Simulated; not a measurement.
ZrS: distorted cells

The calculation used an electronic-structure code, DFT PBE, scalar-relativistic, plane waves, PAW.

Settings: cutoff 420 eV, Γ-centred mesh 12×12×8 on the computed 4-atom cell, Gaussian smearing of 0.10 eV; no spin polarisation.

Reference cell:

```xyz
4
Lattice="3.5500 0.0000 0.0000 0.0000 3.5500 0.0000 0.0000 0.0000 6.3100" Properties=species:S:1:pos:R:3 pbc="T T T"
Zr    0.0000    1.7750    1.1989
Zr    1.7750    0.0000    5.1111
S     0.0000    1.7750    4.3539
S     1.7750    0.0000    1.9561
```

Each variant moves atoms of this cell by the vectors given, if any (Å), and then applies a symmetric strain (tensor components, Cartesian axes). The reference cell isn't relaxed at this level. Energies are per atom at zero smearing, counted from the lowest variant. Pressure is positive in compression.

1. strain (xx yy zz yz xz xy, %) 0.06 0.06 1.55 0.00 0.00 0.00; moves: Zr1 (0.000, 0.000, -0.063); Zr2 (0.000, 0.000, 0.063); S3 (0.000, 0.000, -0.202); S4 (0.000, 0.000, 0.202)
2. strain (xx yy zz yz xz xy, %) -5.58 -5.58 0.42 0.00 0.00 0.00; moves: Zr1 (0.000, 0.000, 0.026); Zr2 (0.000, 0.000, -0.026); S3 (0.000, 0.000, -0.081); S4 (0.000, 0.000, 0.081)
3. strain (xx yy zz yz xz xy, %) -3.93 -3.93 -2.43 0.00 0.00 0.00; moves: Zr1 (0.000, 0.000, -0.318); Zr2 (0.000, 0.000, 0.318); S3 (0.000, 0.000, 0.154); S4 (0.000, 0.000, -0.154)
4. strain (xx yy zz yz xz xy, %) 5.61 5.61 -0.39 0.00 0.00 0.00; moves: Zr1 (0.000, 0.000, -0.013); Zr2 (0.000, 0.000, 0.013); S3 (0.000, 0.000, -0.040); S4 (0.000, 0.000, 0.040)
5. strain (xx yy zz yz xz xy, %) -1.89 -1.89 7.11 0.00 0.00 0.00; moves: Zr1 (0.000, 0.000, -0.020); Zr2 (0.000, 0.000, 0.020); S3 (0.000, 0.000, -0.037); S4 (0.000, 0.000, 0.037)
6. strain (xx yy zz yz xz xy, %) 5.27 5.27 -0.73 0.00 0.00 0.00; moves: Zr1 (0.000, 0.000, -0.034); Zr2 (0.000, 0.000, 0.034); S3 (0.000, 0.000, 0.209); S4 (0.000, 0.000, -0.209)
7. strain (xx yy zz yz xz xy, %) -0.42 -0.42 8.58 0.00 0.00 0.00; moves: S3 (0.000, 0.000, 0.141); S4 (0.000, 0.000, -0.141)
8. strain (xx yy zz yz xz xy, %) -0.89 -0.89 8.11 0.00 0.00 0.00; moves: Zr1 (0.000, 0.000, -0.035); Zr2 (0.000, 0.000, 0.035); S3 (0.000, 0.000, 0.024); S4 (0.000, 0.000, -0.024)
9. strain (xx yy zz yz xz xy, %) 2.80 2.80 5.80 0.00 0.00 0.00; moves: Zr1 (0.000, 0.000, -0.151); Zr2 (0.000, 0.000, 0.151); S3 (0.000, 0.000, 0.149); S4 (0.000, 0.000, -0.149)
10. strain (xx yy zz yz xz xy, %) -6.03 -6.03 2.97 0.00 0.00 0.00; moves: Zr1 (0.000, 0.000, 0.035); Zr2 (0.000, 0.000, -0.035); S3 (0.000, 0.000, -0.024); S4 (0.000, 0.000, 0.024)
11. strain (xx yy zz yz xz xy, %) -1.60 -1.60 -7.60 0.00 0.00 0.00; moves: Zr1 (0.000, 0.000, -0.028); Zr2 (0.000, 0.000, 0.028); S3 (0.000, 0.000, -0.080); S4 (0.000, 0.000, 0.080)

(1) Order the variants by energy, lowest first.

(2) Order them by pressure, highest first.

Results:

(1) 11 (0.0 meV/atom), 5 (111.6 meV/atom), 2 (126.3 meV/atom), 8 (127.0 meV/atom), 1 (133.4 meV/atom), 3 (143.6 meV/atom), 9 (153.0 meV/atom), 6 (168.6 meV/atom), 7 (171.8 meV/atom), 10 (181.0 meV/atom), 4 (231.5 meV/atom). Neighbours within 1 meV/atom are level.

(2) 3 (14.64 GPa), 10 (12.14 GPa), 2 (10.53 GPa), 11 (2.38 GPa), 5 (-5.39 GPa), 7 (-5.79 GPa), 8 (-7.08 GPa), 1 (-9.89 GPa), 9 (-11.66 GPa), 6 (-13.37 GPa), 4 (-16.24 GPa).

Cost: 11 timed runs behind this (PBE single point; inputs of 4 atoms) took 21 to 37 s of wall time each (median 28 s), on one thread (processor not recorded). Launch command: `dft run input.yaml --threads 1 --pin off --max-ram 1331MiB --backend cpu --events-out ev --progress --plain --runs-dir out`. The program was a development build.
